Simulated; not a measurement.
Input of a run:

The input input.yaml:

```yaml
crystal:
  lattice:
    - [1.632875675, -2.29749265, 0.0]
    - [1.632875675, 2.29749265, 0.0]
    - [0.0, 0.0, 4.68412869]
  atoms:
    - { symbol: Ta, position: [0.0, 0.0, 0.0] }
    - { symbol: Ti, position: [0.5, 0.5, 0.5] }
kpoints:
  mp_grid: { grid: [10, 10, 6] }
  band_path:
    path:
      - [0.0, 0.0, 0.0]
      - [0.3762809924, 0.3762809924, 0.0]
      - [0.0, 0.5, 0.0]
      - [0.0, 0.5, 0.5]
      - [0.3762809924, 0.3762809924, 0.5]
      - [0.0, 0.0, 0.5]
      - [0.0, 0.0, 0.0]
      - [-0.5, 0.5, 0.0]
    npoints: 6
scf:
  occupations: { method: fermi_dirac, width: 0.05 }
hamiltonian:
  xc: lda
  pseudopotentials: { kind: all_electron, lapw: { basis_error: 0.001 } }
output:
  forces: true
  stress: true
  eigenvalues: true
```

Potentials or basis: all-electron LAPW, scalar-relativistic.

Run with:

```console
$ dft run input.yaml --threads 1 --pin off --max-ram 3072MiB --backend cpu --events-out ev --progress --plain --runs-dir out
```

(1) What does it give for the band gap along the path?

(2) What does it give for the pressure?

Answers

(1) none (metal or under the smearing width).

(2) -9.2 GPa.

Caveat: spin-orbit coupling is left out, which moves the levels of the heavy elements.

The LDA band structure behind this (2 atoms in its input) took 44 s of wall time on one thread of Arm Neoverse V2, with a peak memory of 0.58 GiB. The host was shared with other jobs. The program was a development build.
